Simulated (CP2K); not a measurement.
Crystal: SbAs.

```
CELL_PARAMETERS angstrom
4.39571 0.00000 0.00000
2.51574 3.60463 0.00000
2.51574 1.31207 3.35736
ATOMIC_POSITIONS crystal
Sb 0.77090 0.77090 0.77090
As 0.22910 0.22910 0.22910
```

The cell is a database's computed one.

Base run:

```yaml
Program: CP2K 2026.2
Functional: PBE
Potentials_or_basis: POTENTIAL_UZH Sb GTH-PBE-q5, As GTH-PBE-q5; TZVP-MOLOPT-PBE-GTH basis
Density_cutoff: 6123 eV
k_mesh: 8 × 8 × 8
Occupations: fermi-dirac, width 0.05 eV
Spin: no spin polarisation
```

Its results: band gap on the k mesh none (metal or under the smearing width); pressure 1.9 GPa; largest force 0.256 eV/Å.

The run is repeated on the same cell with these changes: dispersion from none to D2. What comes out?

Band gap on the k mesh none (metal or under the smearing width); pressure -0.7 GPa; largest force 0.131 eV/Å.

Dispersion adds attraction, which lowers the pressure at fixed volume and, as a term added to the energy, leaves the levels alone.

Caveats: the basis of atomic orbitals isn't converged, which shifts pressures, moduli and gaps; pairwise dispersion overbinds metals, which lowers pressure and volume (some runs).

Wall times with 2 atoms in the input: PBE+D2 single point, 13 s; PBE single point, 13 s. They ran on one thread of Arm Neoverse V2. Launch command: `OMP_NUM_THREADS=1 cp2k.psmp -i sbas_scf.inp -o sbas_scf.out`. Each time covers all that its run computed. The hosts were shared with other jobs.
